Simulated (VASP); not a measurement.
Crystal: ZrTiN2.

```
Zr Ti N
1.0
     3.15874    0.00000    0.00000
     0.00000    3.15874    0.00000
     0.00000    0.00000    4.45966
Zr Ti N
1 1 2
Direct
  0.00000 0.00000 0.00000
  0.50000 0.50000 0.50000
  0.50000 0.50000 0.00000
  0.00000 0.00000 0.50000
```

The cell comes from a database or a generator and needn't be the stable form of this composition.

* Program: VASP 6.6.1
* Task: relaxation of cell and atoms
* Functional: LDA
* Potentials or basis: VASP PAW LDA potentials, release 64 (Zr_sv, Ti_sv, N)
* Cutoff: 600 eV
* k mesh: 6 × 6 × 5
* Occupations: fermi-dirac, width 0.05 eV
* Spin: no spin polarisation
* Hubbard terms: Ti d U = 2 eV, Zr d U = 2 eV

At the start: pressure -9.2 GPa; volume 11.12 Å³/atom.

Task: Where does the relaxation end?

Result: Over 7 steps the energy falls by 12.7 meV/atom and the volume is 10.73 Å³/atom (-3.6 %); space group P4/mmm (No. 123, to 0.05 Å).

Step by step:
```tsv
step	energy change (eV)	largest force (eV/Å)	pressure (GPa)	volume (Å³)
1	0.0000	0.0000	-9.23	44.50
2	0.0898	0.0000	18.78	40.50
3	-0.0501	0.0000	-0.08	42.96
4	-0.0502	0.0000	0.09	42.92
5	-0.0502	0.0000	0.30	42.89
6	-0.0506	0.0000	0.16	42.93
7	-0.0507	0.0000	0.20	42.91
```

Final structure:
```
Zr Ti N
1.0
     3.12978    0.00000    0.00000
     0.00000    3.12978    0.00000
     0.00000    0.00000    4.38095
Zr Ti N
1 1 2
Direct
  0.00000 0.00000 0.00000
  0.50000 0.50000 0.50000
  0.50000 0.50000 0.00000
  0.00000 0.00000 0.50000
```

Caveat: U without spin polarisation on a metal has little footing.

Time and hardware: the LDA+U cell relaxation behind this (4 atoms in its input) took 8.4 min of wall time on one MPI rank of Intel Xeon 6975P-C (Granite Rapids). Launch command: `mpirun -np 1 vasp_std > vasp.out`. The host was shared, so the time is rough.
